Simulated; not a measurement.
## Structure relaxation of K2PtBr6

Computed with an electronic-structure code, DFT PBE, scalar-relativistic, plane waves, PAW. Cutoff 420 eV, Γ-centred k mesh, Gaussian smearing, no spin polarisation in the final step.

A relaxed cell is given with its space group left out.

```yaml
crystal:
  lattice:
    - [0.00000, 5.28746, 5.28746]
    - [5.28746, 0.00000, 5.28746]
    - [5.28746, 5.28746, 0.00000]
  atoms:
    - { symbol: K, position: [0.25000, 0.25000, 0.25000] }
    - { symbol: K, position: [0.75000, 0.75000, 0.75000] }
    - { symbol: Pt, position: [0.00000, 0.00000, 0.00000] }
    - { symbol: Br, position: [0.76347, 0.23653, 0.23653] }
    - { symbol: Br, position: [0.23653, 0.76347, 0.23653] }
    - { symbol: Br, position: [0.23653, 0.76347, 0.76347] }
    - { symbol: Br, position: [0.76347, 0.23653, 0.76347] }
    - { symbol: Br, position: [0.23653, 0.23653, 0.76347] }
    - { symbol: Br, position: [0.76347, 0.76347, 0.23653] }
```

Energies over the elements count from the elements' standard structures at the same level, with no empirical corrections.

What space group does it have?

Fm-3m (No. 225). Conventional cell: a = 10.575 Å. K has 12 Br at 3.74 Å; around Pt lie 6 Br at 2.50 Å; Br is coordinated by 1 Pt at 2.50 Å.

How far does it lie from the elements in energy?

-1.002 eV/atom.

Is it a metal?

No, the gap on the 6×6×6 mesh is 1.16 eV.

The final run used a 6×6×6 mesh on its 9-atom cell and 0.02 eV smearing. Spin–orbit coupling is left out.

Cost: 3 runs of about 3.6 core-minutes in all, on Arm Neoverse V1 (shared hosts).